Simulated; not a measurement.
# MgZn₂P₂O₈: a ladder of calculations

Cell of run 1: a Materials Project structure (computed, not necessarily an observed phase), atoms as given.

```cif
data_MgZn2P2O8
_symmetry_space_group_name_H-M 'P2_1/c'
_symmetry_Int_Tables_number 14
_cell_length_a 5.1342
_cell_length_b 8.4071
_cell_length_c 8.8388
_cell_angle_alpha 90.000
_cell_angle_beta 120.061
_cell_angle_gamma 90.000
loop_
_atom_site_label
_atom_site_type_symbol
_atom_site_symmetry_multiplicity
_atom_site_Wyckoff_symbol
_atom_site_fract_x
_atom_site_fract_y
_atom_site_fract_z
Mg Mg 2 a 0.0000 0.0000 0.0000
Zn Zn 4 e 0.0361 0.3617 0.1203
P P 4 e 0.3372 0.6918 0.3009
O11 O 4 e 0.6824 0.6999 0.3799
O15 O 4 e 0.1820 0.8591 0.2428
O19 O 4 e 0.2066 0.5791 0.1384
O23 O 4 e 0.2584 0.6281 0.4362
```

One atom of each set is listed.

All runs are DFT with the program (plane waves and PAW, scalar-relativistic unless spin–orbit coupling is named, Γ-centred meshes, Fermi–Dirac smearing where given) in this cell.

Run 1: PBE, atoms as given; 420 eV, 5×3×3 k-points, smearing 0.02 eV.
Run 2: r2SCAN, atoms as given; 500 eV, 5×3×3 k-points, smearing 0.02 eV.
Run 3: LDA, atoms as given; 420 eV, 5×3×3 k-points, smearing 0.02 eV.

**Question.** What does each run give, and what moves the gradients most?

**Answer.** 

| run | O11 V_zz (η) | O15 V_zz (η) | O19 V_zz (η) | O23 V_zz (η) |
| --- | --- | --- | --- | --- |
| 1 | 9.94 (0.65) | 8.76 (0.80) | 9.32 (0.89) | 9.06 (0.24) |
| 2 | 9.96 (0.63) | 8.94 (0.74) | 9.39 (0.84) | 9.16 (0.22) |
| 3 | 9.70 (0.68) | 8.54 (0.83) | 9.05 (0.94) | 8.80 (0.26) |

V_zz in 10²¹ V/m²; 4 of the 7 sets of like atoms are followed. Against run 1, the gradient tensors on these sites move by at most 0.34 in run 2 (O15), 0.29 in run 3 (O15).

In runs 1, 2, 3 the atoms aren't at the calculated equilibrium (largest force 0.27, 0.61, 0.53 eV/Å). The cell isn't the equilibrium one in runs 2, 3 (calculated pressure -5, -9 GPa), and the entry's cell may itself be off.

Timing: 3 timed runs behind this (inputs of 26 atoms) took 85 s to 2.6 min of wall time each, on one thread of Arm Neoverse V1. Launch command: `dft run input.yaml --threads 1 --pin off --max-ram 2560MiB --backend cpu --events-out ev --progress --plain --runs-dir out`. The hosts were shared, and the program was a development build.
